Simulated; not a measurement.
## ThSi: band structure with RPBE+D3(BJ)-ATM

The system is ThSi.

```
Th Si
1.0
     7.88000    0.00000    0.00000
     0.00000    4.15000    0.00000
     0.00000    0.00000    5.89000
Th Si
4 4
Direct
  0.68000 0.25000 0.37000
  0.32000 0.75000 0.63000
  0.82000 0.75000 0.87000
  0.18000 0.25000 0.13000
  0.53000 0.25000 0.89000
  0.47000 0.75000 0.11000
  0.97000 0.75000 0.39000
  0.03000 0.25000 0.61000
```

- Program: an electronic-structure code
- Task: band structure
- Functional: RPBE
- Dispersion: D3(BJ)-ATM
- Potentials or basis: built-in PAW
- Cutoff: 420 eV (not typed: the program's choice for these potentials)
- k mesh: 4 × 7 × 5
- Occupations: methfessel-paxton, width 0.1 eV
- Spin: non-collinear spin, random start, spin-orbit coupling
- Path: [["G", "X", "S", "Y", "G", "Z", "U", "R", "T", "Z"], ["Y", "T"], ["U", "X"], ["S", "R"]]
- Points for each segment of the path: 10

| Item | Value |
| --- | --- |
| Pressure | -24.2 GPa |
| Largest force | 0.771 eV/Å |
| Band gap on the k mesh | none (metal or under the smearing width) |
| Net moment | 0.00 μB per cell |
| Absolute moment | 0.00 μB per cell |

Forces in eV/Å, atoms in the order of the input:
```
Th   0.122  0.000  0.270
Th  -0.122  0.000 -0.270
Th  -0.122  0.000  0.270
Th   0.122  0.000 -0.270
Si   0.428  0.000 -0.641
Si  -0.428  0.000  0.641
Si  -0.428  0.000 -0.641
Si   0.428  0.000  0.641
```

Stress tensor (GPa, compression positive):
```
-24.49   0.00   0.00
  0.00 -24.53   0.00
  0.00   0.00 -23.57
```

Levels at the corners of the path, in eV from the Fermi level:
```
point  band 61  band 62  band 63  band 64  band 65  band 66  band 67  band 68
    Γ    -0.19    -0.19    -0.09    -0.09     0.09     0.09     0.20     0.20
    X     0.11     0.11     0.11     0.11     1.18     1.18     1.18     1.18
    S    -0.19    -0.19    -0.19    -0.19    -0.02    -0.02    -0.02    -0.02
    Y    -0.19    -0.19    -0.19    -0.19     0.31     0.31     0.31     0.31
    Γ    -0.19    -0.19    -0.09    -0.09     0.09     0.09     0.20     0.20
    Z    -0.29    -0.29    -0.29    -0.29     0.44     0.44     0.44     0.44
    U    -0.56    -0.56    -0.56    -0.56     1.27     1.27     1.27     1.27
    R    -0.74    -0.74    -0.74    -0.74     1.02     1.02     1.02     1.02
    T    -0.04    -0.04    -0.04    -0.04     0.29     0.29     0.29     0.29
    Z    -0.29    -0.29    -0.29    -0.29     0.44     0.44     0.44     0.44
    Y    -0.19    -0.19    -0.19    -0.19     0.31     0.31     0.31     0.31
    T    -0.04    -0.04    -0.04    -0.04     0.29     0.29     0.29     0.29
    U    -0.56    -0.56    -0.56    -0.56     1.27     1.27     1.27     1.27
    X     0.11     0.11     0.11     0.11     1.18     1.18     1.18     1.18
    S    -0.19    -0.19    -0.19    -0.19    -0.02    -0.02    -0.02    -0.02
    R    -0.74    -0.74    -0.74    -0.74     1.02     1.02     1.02     1.02
```

Moments on the atoms (μB; x, y, z):
```
Th  0.00 0.00 0.00
Th  0.00 0.00 0.00
Th  0.00 0.00 0.00
Th  0.00 0.00 0.00
Si  0.00 0.00 0.00
Si  0.00 0.00 0.00
Si  0.00 0.00 0.00
Si  0.00 0.00 0.00
```

Run time: 11 min on 4 threads of Arm Neoverse V2, with other jobs on the host, peak memory 4.6 GiB.

Caveat: so large a pressure means that the cell lies far from this level's equilibrium, or that cutoff or potentials fall short; pairwise dispersion overbinds metals, which lowers pressure and volume; the PAW data sets come from PBE, with cores solved anew for the run's functional, which leaves a small shift of forces and pressure; the starting moments weren't kept; the thresholds are loose for stress.
